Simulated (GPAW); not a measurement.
Crystal: Pb.

```
CELL_PARAMETERS angstrom
0.00000 2.47502 2.47502
2.47502 0.00000 2.47502
2.47502 2.47502 0.00000
ATOMIC_POSITIONS crystal
Pb 0.00000 0.00000 0.00000
```

```yaml
Program: GPAW 26.7.0
Task: relaxation of cell and atoms
Functional: PBE
Potentials_or_basis: GPAW PAW data sets (gpaw-data 1.2.1)
Cutoff: 600 eV
Basis: pw
k_mesh: 9 × 9 × 9
Occupations: fermi-dirac, width 0.05 eV
Spin: no spin polarisation
```

At the start: pressure 2.0 GPa; volume 30.32 Å³/atom.

Q: Where does the relaxation end?

A: Over 3 steps the energy falls by 8.0 meV/atom and the volume is 31.62 Å³/atom (+4.3 %); space group Fm-3m (No. 225, to 0.05 Å).

Step by step:
| step | energy change (eV) | largest force (eV/Å) | pressure (GPa) | volume (Å³) |
| --- | --- | --- | --- | --- |
| 1 | 0.0000 | 0.0000 | 2.01 | 30.32 |
| 2 | -0.0050 | 0.0000 | 1.21 | 30.82 |
| 3 | -0.0080 | 0.0000 | 0.08 | 31.62 |

Final structure:
```xyz
1
Lattice="0.0000 2.5099 2.5099 2.5099 0.0000 2.5099 2.5099 2.5099 0.0000" Properties=species:S:1:pos:R:3 pbc="T T T"
Pb    0.0000    0.0000    0.0000
```

The cell as given is a measured one (30.32 Å³/atom); PBE puts the equilibrium volume +4.3 % from it, thermal expansion not counted.

Caveat: the real-space grid changes only in steps as the cell moves.

The PBE cell relaxation behind this needed 21 s on one thread of Arm Neoverse V2. The host was shared, so the time is rough.
